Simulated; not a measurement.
**Zn3Ag under changes of volume**

One of the cells (15.019 Å³/atom); the others are scaled copies at fixed shape and fractional positions:

```
CELL_PARAMETERS angstrom
2.84701 0.00000 0.00000
-1.42350 2.46558 0.00000
0.00000 0.00000 8.55841
ATOMIC_POSITIONS crystal
Ag 0.66667 0.33333 0.00000
Zn 0.33333 0.66667 0.74320
Zn 0.33333 0.66667 0.25680
Zn 0.66667 0.33333 0.50000
```

The cell comes from a database or a generator and needn't be the stable form of this composition.

| Quantity | Value |
| --- | --- |
| Program | unnamed code |
| Functional | PBE |
| Potentials or basis | built-in PAW |
| Cutoff | 420 eV (not typed: the program's choice for these potentials) |
| k mesh | 11 × 11 × 3 |
| Occupations | fermi-dirac, width 0.05 eV |
| Spin | no spin polarisation |

| volume (Å³/atom) | energy over the lowest point (meV/atom) | pressure (GPa) | largest force (eV/Å) |
| --- | --- | --- | --- |
| 14.118 | 52.10 | 11.7 | 0.033 |
| 14.418 | ? | ? | ? |
| 14.719 | 18.48 | 6.4 | 0.007 |
| 15.019 | 8.57 | 4.2 | 0.022 |
| 15.319 | 2.56 | 2.2 | 0.036 |
| 15.620 | 0.00 | 0.5 | 0.049 |
| 15.920 | 0.48 | -1.0 | 0.059 |

Q: What does the run at 14.418 Å³/atom give?

A: Energy over the lowest point 32.79 meV/atom; pressure 8.9 GPa; largest force 0.012 eV/Å.

Worked out: A Birch-Murnaghan fit of order 3 (a polynomial in V^(-2/3)) to the other rows has its minimum at 15.72 Å³/atom with B0 = V·E''(V) = 82 GPa and B' = 5.4 at fixed shape and positions, which overstates the stiffness. It gives 32.82 meV/atom at 14.418 Å³/atom, against the run's 32.79, and -dE/dV = 8.9 GPa, against 8.9.

Energies are extrapolated to zero smearing.

Run times: 7 timed runs behind this (PBE single point; inputs of 4 atoms) needed 1.7 to 2.4 s of wall time each (median 1.7 s), on 2 threads of Intel Xeon Platinum 8581C (Emerald Rapids). Launch command: `dft run input.yaml --threads 2 --pin off --max-ram 5120MiB --backend cpu --events-out ev --progress --plain --runs-dir out`. The hosts were shared, and the program was a development build.
